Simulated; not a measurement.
Runs of the program on GaAs. It takes space group P6_3mc (No. 186, hexagonal). Conventional cell: a = 3.994 Å, b = 3.994 Å, c = 6.586 Å, α = 90.00°, β = 90.00°, γ = 120.00°. As (site symmetry 3m) is surrounded by 4 Ga at 2.45 to 2.46 Å. Ga (site symmetry 3m) is surrounded by 4 As at 2.45 to 2.46 Å. Measurements of this composition are mostly on another form, of space group No. 216.

| task | level | spin | k mesh | cutoff (eV) | smearing | atoms under strain | points for each segment of the path | gap on the mesh (eV) | pressure (GPa) | largest force (eV/Å) |
| --- | --- | --- | --- | --- | --- | --- | --- | --- | --- | --- |
| elastic constants | PBEsol | off | 7 × 7 × 4 | 420 | fixed | relaxed | - | (b) | -0.3 | - |
| band structure | SVWN5 | off | 8 × 8 × 4 | 420 | fermi-dirac 0.05 eV | - | 14 | (a) | -2.4 | - |
| band structure | BLYP | off | 8 × 8 × 4 | 420 | fermi-dirac 0.05 eV | - | 14 | 0.31 | 6.3 | 0.02 |
| band structure | r2SCAN | SOC, no magnetisation | 8 × 8 × 4 | 500 | fermi-dirac 0.05 eV | - | 14 | 0.86 | (c) | 0.01 |

Alike in all rows: potentials or basis built-in PAW; cell as given.

Q: Fill in the values left out.

A: (a) 0.24; (b) 0.40; (c) 0.0.

Caveats: the PAW data sets come from PBE, with cores solved anew for the run's functional, which leaves a small shift of forces and pressure; odd divisions of the mesh miss points on the zone boundary, where band edges often lie, so the gap on the mesh can be too wide (some runs).

A k mesh can miss the band edges, and rows without SOC leave out spin-orbit coupling on As, Ga.

Runs at the PBE level aren't shown here.

Wall-clock times with 4 atoms in the input: BLYP band structure, 15 s; SVWN5 band structure, 22 s; PBEsol elastic-constant run, 2.4 min; r2SCAN band structure with spin-orbit coupling, 2.6 min. They ran on 2 threads of AMD EPYC 7R43 (Zen 3). Launch command: `dft run input.yaml --threads 2 --pin off --max-ram 5120MiB --backend cpu --events-out ev --progress --plain --runs-dir out`. This isn't a like-for-like benchmark. The hosts were shared with other jobs. The program was a development build.
